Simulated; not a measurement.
## Sc3Al (Pm-3m), a vibration from a frozen displacement

Computed with an electronic-structure code, DFT PBEsol, scalar-relativistic, plane waves, PAW. The runs took a 420 eV cutoff, a Γ-centred 12×12×12 mesh and Gaussian smearing (0.15 eV). No spin polarisation. Energies are free energies at this smearing, counted from the undisturbed cell; pressure is positive in compression.

Zero of the scan (relaxed at this level; it needn't be the usual structure):

```yaml
crystal:
  lattice:
    - [4.37479, 0.00000, 0.00000]
    - [0.00000, 4.37479, 0.00000]
    - [0.00000, 0.00000, 4.37479]
  atoms:
    - { symbol: Sc, position: [0.50000, 0.00000, 0.50000] }
    - { symbol: Sc, position: [0.00000, 0.50000, 0.50000] }
    - { symbol: Sc, position: [0.50000, 0.50000, 0.00000] }
    - { symbol: Al, position: [0.00000, 0.00000, 0.00000] }
```

Atom 1 (Sc) is moved by x along the Cartesian unit vector (-0.707, -0.707, 0.000); the cell and all other atoms stay fixed. The cell's volume is 83.73 Å³; the moved atoms weigh 44.956 u together and the others 116.893 u. Some rows repeat others by symmetry and weren't run.

```csv
x (Å),ΔE (meV/cell),total force on the moved atoms along the move (eV/Å),pressure (GPa)
-0.3000,284.91,1.8833,0.8510
-0.2500,198.37,1.5776,0.6158
-0.2000,127.23,1.2674,0.4114
-0.1500,71.69,0.9537,0.2449
-0.1000,31.90,0.6374,0.1216
0.0000,0.00,0.0000,0.0204
0.1000,31.90,-0.6374,0.1216
0.1500,71.69,-0.9537,0.2449
0.2000,127.23,-1.2674,0.4114
0.2500,198.37,-1.5776,0.6158
0.3000,284.91,-1.8833,0.8510
```

What frequency belongs to this motion?

The force constant is k = −dF/dx = 6.374 eV/Å², from the parabola through x = -0.1000, 0 and 0.1000. In every cell the moved atoms swing against the rest, so the mass is μ = m₁m₂/(m₁ + m₂) = 32.469 u, and ν̃ = 521.5 cm⁻¹ × √(|k|/μ) = 231 cm⁻¹. The pattern needn't be a normal mode: ν̃² is then a weighted mean of the squared nonzero frequencies at the zone centre of this cell, so it lies between the lowest and the highest of them.

How far does the harmonic law reach?

At x = -0.300 Å, kx²/2 = 286.82 meV against the computed 284.91 meV (-0.7 %): the well is still close to harmonic there.

The pressure changes with x². What does that say about the frequency under compression?

With E = k(V)x²/2, k ∝ V^(−2γ) and x scaling with the cell as V^(1/3), P − P0 = −∂E/∂V = (2γ − 2/3) ΔE/V. At x = 0.1500 Å, V(P − P0) = 83.73 × 0.22443 / 160.2 eV = 117.29 meV and ΔE = 71.69 meV, so γ = 1/3 + V(P − P0)/(2ΔE) = 1.15. This is the Grüneisen parameter of the motion under uniform scaling of the cell: shrinking the cell evenly by 1 % in volume raises the frequency by about 1.15 %.

In a metal these slopes depend on the k mesh and the smearing.

The Sc atom sits in a firm, nearly harmonic well. The displacement points straight at one Sc neighbour and away from the opposite one. Because the site is an inversion centre, the odd terms cancel, and the first anharmonic correction is quartic. It shows only as a slight softening at the largest amplitudes. The positive Grüneisen parameter of 1.15 has the usual origin: compression shortens the Sc–Sc and Sc–Al contacts, where the repulsion steepens faster than the metallic cohesion can offset.

The site is tetragonal, with four Al neighbours in one plane and Sc neighbours above and below it. The move therefore combines in-plane and axial motion, which have independent force constants, and it mixes zone-centre modes of T1u and T2u symmetry. So 231 cm⁻¹ measures the average stiffness of the Sc site and shouldn't be assigned to a single spectral line. The positive curvature rules out an instability along this path only; a soft mode with another pattern or at another wavevector remains possible.

Time and hardware: 6 of the runs behind this (PBEsol single point; inputs of 4 atoms) took 3.4 s to 2 min of wall time each (median 64 s), on 1 to 2 threads of Arm Neoverse V2 or Intel Xeon at 2.7 GHz. Launch command of the longest: `dft run input.yaml --threads 1 --pin off --max-ram 2560MiB --backend cpu --events-out ev --progress --plain --runs-dir out`. The hosts were shared, and the program was a development build.
